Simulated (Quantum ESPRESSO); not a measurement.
A run of Quantum ESPRESSO 7.5:

pw.in

```
&CONTROL
  calculation = 'scf'
  prefix = 'pwscf'
  outdir = './tmp'
  pseudo_dir = './pseudo'
  tprnfor = .true.
  tstress = .true.
  disk_io = 'low'
/
&SYSTEM
  ibrav = 0
  nat = 12
  ntyp = 2
  ecutwfc = 55
  ecutrho = 440
  nbnd = 62
  input_dft = 'vdw-df3-opt2'
  occupations = 'fixed'
/
&ELECTRONS
  conv_thr = 2.4d-09
  electron_maxstep = 120
  mixing_beta = 0.5
/
ATOMIC_SPECIES
Zr    91.2240 Zr_pbe_v1.uspp.F.UPF
O     15.9990 O.pbe-n-kjpaw_psl.0.1.UPF
CELL_PARAMETERS angstrom
   5.1487000000    0.0000000000    0.0000000000
   0.0000000000    5.2023000000    0.0000000000
  -0.8477618041    0.0000000000    5.2551587544
ATOMIC_POSITIONS crystal
Zr     0.2762000000    0.4603000000    0.7090000000
Zr     0.7238000000    0.9603000000    0.7910000000
Zr     0.7238000000    0.5397000000    0.2910000000
Zr     0.2762000000    0.0397000000    0.2090000000
O      0.0694000000    0.1685000000    0.8463000000
O      0.9306000000    0.6685000000    0.6537000000
O      0.9306000000    0.8315000000    0.1537000000
O      0.0694000000    0.3315000000    0.3463000000
O      0.4490000000    0.7441000000    0.9792000000
O      0.5510000000    0.2441000000    0.5208000000
O      0.5510000000    0.2559000000    0.0208000000
O      0.4490000000    0.7559000000    0.4792000000
K_POINTS automatic
3 3 3 0 0 0
```

Contents of pp_density.in:

```
&INPUTPP
  prefix = 'pwscf'
  outdir = './tmp'
  filplot = 'density.dat'
  plot_num = 0
/
&PLOT
  nfile = 1
  filepp(1) = 'density.dat'
  iflag = 3
  output_format = 6
  fileout = 'density.cube'
/
```

pp_potential.in

```
&INPUTPP
  prefix = 'pwscf'
  outdir = './tmp'
  filplot = 'potential.dat'
  plot_num = 11
/
&PLOT
  nfile = 1
  filepp(1) = 'potential.dat'
  iflag = 3
  output_format = 6
  fileout = 'potential.cube'
/
```

Contents of pp_potential_ks.in:

```
&INPUTPP
  prefix = 'pwscf'
  outdir = './tmp'
  filplot = 'potential_ks.dat'
  plot_num = 1
/
&PLOT
  nfile = 1
  filepp(1) = 'potential_ks.dat'
  iflag = 3
  output_format = 6
  fileout = 'potential_ks.cube'
/
```

Potentials or basis: SSSP 1.3 efficiency PBE.

Run with:

```console
$ OMP_NUM_THREADS=1 pw.x -in pw.in > pw.out
$ OMP_NUM_THREADS=1 pp.x -in pp_density.in > pp_density.out
$ OMP_NUM_THREADS=1 pp.x -in pp_potential.in > pp_potential.out
$ OMP_NUM_THREADS=1 pp.x -in pp_potential_ks.in > pp_potential_ks.out
```

Hardware: 1 thread of Intel(R) Xeon(R) CPU @ 2.80GHz (Skylake/Cascade Lake), with other jobs on the host.

Q: How long does it take, and how much memory?

A: Wall time 6.6 min on 1 thread of Intel(R) Xeon(R) CPU @ 2.80GHz (Skylake/Cascade Lake), with other jobs on the host, peak memory 0.64 GiB. Counts: scf iterations 12, k pools 1, bands 62, k points 10, g dense 148037.
